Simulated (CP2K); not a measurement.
**Mg2Ge: equation of state with PBE**

The system is Mg2Ge.

```xyz
3
Lattice="4.5099 0.0000 0.0000 2.2550 3.9057 0.0000 2.2550 1.3019 3.6823" Properties=species:S:1:pos:R:3 pbc="T T T"
Ge    0.0000    0.0000    0.0000
Mg    6.7649    3.9057    2.7618
Mg    2.2550    1.3019    0.9206
```

```json
{
 "Program": "CP2K 2026.2",
 "Task": "equation of state",
 "Functional": "PBE",
 "Potentials or basis": "POTENTIAL_UZH Ge GTH-PBE-q4, Mg GTH-PBE-q10; TZVP-MOLOPT-PBE-GTH basis",
 "Density cutoff": "19048 eV",
 "k mesh": "7 × 7 × 7",
 "Occupations": "fermi-dirac, width 0.05 eV",
 "Spin": "no spin polarisation"
}
```

- Equilibrium volume: 22.64 Å³/atom (rough: see the caveat)
- Bulk modulus: 57 GPa (rough)

Energy against volume, from the lowest point:
```csv
volume (Å³/atom),energy (meV/atom)
20.324,40.58
20.756,27.45
21.188,15.84
21.621,7.60
22.053,2.42
22.486,0.00
22.918,0.10
```

All runs of the series together: 4.9 min on 1 thread of Intel(R) Xeon(R) Platinum 8488C (Sapphire Rapids) (shared host).

Caveat: the fit is doubtful: noisy points or a state that changes with volume; the basis of atomic orbitals isn't converged, which shifts pressures, moduli and gaps.
